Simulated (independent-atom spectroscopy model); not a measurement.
Simulated ion backscattering from a thin film (Rutherford cross sections with L'Ecuyer screening, mean atomic weights, no energy loss or resonances); ideal resolution, and atoms about as light as the ion give no peak. Conditions: 2 MeV ⁴He ions, scattering angle 170°.

Question: Which composition gives this spectrum?

| energy (keV) | relative intensity |
| --- | --- |
| 1215 | 17.0 |
| 1592 | 43.5 |
| 1635 | 26.2 |
| 1726 | 100.0 |

In this model the signal per atom, relative to the largest, is 0.113 for the peak at 1215, 0.435 for the peak at 1592, 0.524 for the peak at 1635, 1.00 for the peak at 1726.

A. GaAgSeS
B. Ga₂Ag₂SeS₃
C. Ga₂Ag₂Se₂S
D. Ga₂Ag₂Se₃S

Answer: B. Assignments: 1215 S, 1592 Ga, 1635 Se, 1726 Ag. Intensity over signal per atom gives S 17.0/0.113 ≈ 150, Ga 43.5/0.435 ≈ 100, Se 26.2/0.524 ≈ 50, Ag 100.0/1.00 ≈ 100, in the ratio 3 : 2 : 1 : 2.
